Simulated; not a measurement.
The system is Ti2Ag.

```
CELL_PARAMETERS angstrom
-1.47266 1.47266 5.91196
1.47266 -1.47266 5.91196
1.47266 1.47266 -5.91196
ATOMIC_POSITIONS crystal
Ag 0.00000 0.00000 0.00000
Ti 0.67151 0.67151 0.00000
Ti 0.32849 0.32849 0.00000
```

The cell comes from a database or a generator and needn't be the stable form of this composition.

| Item | Value |
| --- | --- |
| Program | unnamed code |
| Task | relaxation of cell and atoms |
| Functional | RPBE |
| Potentials or basis | built-in PAW |
| Cutoff | 420 eV (not typed: the program's choice for these potentials) |
| k mesh | 13 × 13 × 13 |
| Occupations | fermi-dirac, width 0.05 eV |
| Spin | no spin polarisation |

At the start: volume 17.10 Å³/atom.

Task: Where does the relaxation end?

Result: It ends after 6 steps and the volume is 17.93 Å³/atom (+4.9 %); space group I4/mmm (No. 139, to 0.05 Å).

The path:
```csv
step,energy change (eV),largest force (eV/Å),volume (Å³)
1,0.0000,0.0540,51.29
2,-0.0396,0.0016,53.58
3,-0.0401,0.0253,53.82
4,-0.0404,0.0106,53.83
5,-0.0405,0.0005,53.78
6,-0.0410,0.0005,53.78
```

Final structure:
```yaml
crystal:
  lattice:
    - [-1.48654, 1.48654, 6.08453]
    - [1.48654, -1.48654, 6.08453]
    - [1.48654, 1.48654, -6.08453]
  atoms:
    - { symbol: Ag, position: [0.00000, 0.00000, 0.00000] }
    - { symbol: Ti, position: [0.67279, 0.67279, 0.00000] }
    - { symbol: Ti, position: [0.32721, 0.32721, 0.00000] }
```

Caveat: the plane-wave basis is chosen anew once the cell has moved, so the energies of steps on either side of that aren't comparable; the PAW data sets come from PBE, with cores solved anew for the run's functional, which leaves a small shift of forces and pressure.

The RPBE cell relaxation behind this (3 atoms in its input) took 1.7 min of wall time on 2 threads of Intel Xeon at 2.5 GHz (Skylake/Cascade Lake), with a peak memory of 0.55 GiB. The command was `dft run input.yaml --threads 2 --pin off --max-ram 5632MiB --backend cpu --events-out ev --progress --plain --runs-dir out`. The host was shared, and the program was a development build.
